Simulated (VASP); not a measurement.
A run of VASP 6.6.1:

Contents of INCAR:

```
SYSTEM = GaS
ALGO = Normal
EDIFF = 1E-7
EDIFFG = -0.005
ENCUT = 600
IBRION = 2
ISIF = 3
ISMEAR = 0
KPAR = 4
LASPH = .TRUE.
LATTICE_CONSTRAINTS = .TRUE. .TRUE. .FALSE.
LCHARG = .FALSE.
LREAL = .FALSE.
LWAVE = .FALSE.
NELM = 80
NSW = 90
PREC = Accurate
SIGMA = 0.03
```

Contents of KPOINTS:

```
k-points
0
G
  12 12 1
  0 0 0
```

The input POSCAR:

```
GaS                                     
1.0
    3.5344003387      0.0000000000      0.0000000000
   -1.7672001694      3.0608804780      0.0000000000
    0.0000000000      0.0000000000     30.4000000000
  S               Ga            
     4     4
Direct
     0.3333333300000021    0.6666666699999979    0.2993907606776319
     0.3333333300000021    0.6666666699999979    0.4497472049072881
     0.6666666699999979    0.3333333300000021    0.5502527950927121
     0.6666666699999979    0.3333333300000021    0.7006092393223682
     0.6666666699999979    0.3333333300000021    0.3349008856563166
     0.6666666699999979    0.3333333300000021    0.4141904282752495
     0.3333333300000021    0.6666666699999979    0.5858095717247506
     0.3333333300000021    0.6666666699999979    0.6650991143436830
```

Potentials or basis: VASP PAW LDA potentials, release 64 (S, Ga_d).

Launch:

```sh
$ cat potpaw_LDA.64/S/POTCAR potpaw_LDA.64/Ga_d/POTCAR > POTCAR
$ mpirun -np 4 vasp_std > vasp.out
```

Hardware: 4 MPI ranks on Intel(R) Xeon(R) Platinum 8259CL CPU @ 2.50GHz (Skylake/Cascade Lake), on a shared host.

Q: How long does it take, and how much memory?

A: It took 3.7 min on 4 MPI ranks on Intel(R) Xeon(R) Platinum 8259CL CPU @ 2.50GHz (Skylake/Cascade Lake), with other jobs on the host, peak memory 0.54 GiB a rank. Counts: scf iterations 34, k points 19, ion steps 2.
